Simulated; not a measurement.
Input and command of a calculation (plane waves; scalar-relativistic PAW potentials unless the input names others):

```yaml
crystal:
  lattice:
    - [0.0, 2.9462811, 2.9462811]
    - [2.9462811, 0.0, 2.9462811]
    - [2.9462811, 2.9462811, 0.0]
  atoms:
    - { symbol: Hg, position: [0.0, 0.0, 0.0] }
    - { symbol: S, position: [0.75, 0.75, 0.75] }
basis:
  ecutwfc: 420
kpoints:
  mp_grid: { grid: [12, 12, 12] }
hamiltonian:
  xc: pbesol
  pseudopotentials: { kind: nc }
scf:
  occupations: { method: gaussian, width: 0.1 }
  max_iter: 80
output:
  forces: true
  eigenvalues: true
  stress: true
magnetization:
  spin_polarized: true
  spin_orbit: true
```

```bash
dft run input.yaml --threads 1 --pin off --max-ram 1331MiB --backend cpu --events-out ev --progress --plain --runs-dir out
```

Task: What is wrong with this input?

Result: The program refuses it, because of spin-orbit coupling on scalar files and without noncollinear: true (magnetization: not typed → {"spin_polarized": true, "spin_orbit": true}; hamiltonian.pseudopotentials: not typed → {"kind": "nc"}). Without those keys it is accepted.

Abridged log:
```
Error: 2 input errors — fix all and re-run
  1. inconsistent input (magnetization.spin_orbit, magnetization.noncollinear): true requires noncollinear: true — spin–orbit coupling acts on 2-spinor wavefunctions; set both flags
  2. inconsistent input (magnetization.spin_orbit, hamiltonian.pseudopotentials.kind): true requires a fully-relativistic hamiltonian.pseudopotentials.kind (nc_fr or paw_fr), or kind: all_electron without datasets and paw, which then solves Dirac's equation on LAPW. paw_fr resolves this project's PAW files (source: dft) by j as it reads them
```